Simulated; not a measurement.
# Be across functionals

```xyz
2
Lattice="2.2995 0.0000 0.0000 -1.1498 1.9914 0.0000 0.0000 0.0000 3.6009" Properties=species:S:1:pos:R:3 pbc="T T T"
Be    0.0000    1.3276    0.9002
Be    1.1498    0.6638    2.7007
```

Atoms are numbered in the order listed.

The conventional cell has a = 2.300 Å, b = 2.300 Å, c = 3.601 Å, α = 90.00°, β = 90.00°, γ = 120.00°. Around Be (atom 1) lie 12 Be at 2.24 to 2.30 Å.

The geometry is COD entry 9012017, unchecked; take it as a test cell. It was measured hot, at 658 K.

One fixed cell is solved with several functionals by full-potential LAPW, scalar-relativistically. A positive pressure means that the functional wants a larger cell.

Sampling and basis: a Γ-centred 20×20×11 k mesh, Fermi–Dirac smearing of 0.05 eV, basis error target 1 meV/atom, no spin polarisation.

```csv
setting,P (GPa),"lowest level at Γ above −25 eV, from the valence-band top or, without a gap, the Fermi level (eV)"
PBE,-4.73,-11.04
LDA,-10.00,?
PBEsol,-5.78,-11.02
r²SCAN,-4.72,?
```

Task: Give the missing entry: row "LDA", column "lowest level at Γ above −25 eV, from the valence-band top or, without a gap, the Fermi level (eV)".

Result: -10.90.

Task: What belongs in the row "r²SCAN", column "lowest level at Γ above −25 eV, from the valence-band top or, without a gap, the Fermi level (eV)"?

Result: -11.91.

Timing: 4 timed runs behind this (inputs of 2 atoms) needed 6.6 to 15 s of wall time each, on one thread of Arm Neoverse V1 or Intel Xeon Platinum 8259CL (Skylake/Cascade Lake). Launch command: `dft run input.yaml --threads 1 --pin off --max-ram 2048MiB --backend cpu --events-out ev --progress --plain --runs-dir out`. The hosts were shared, so the times are rough. The program was a development build.
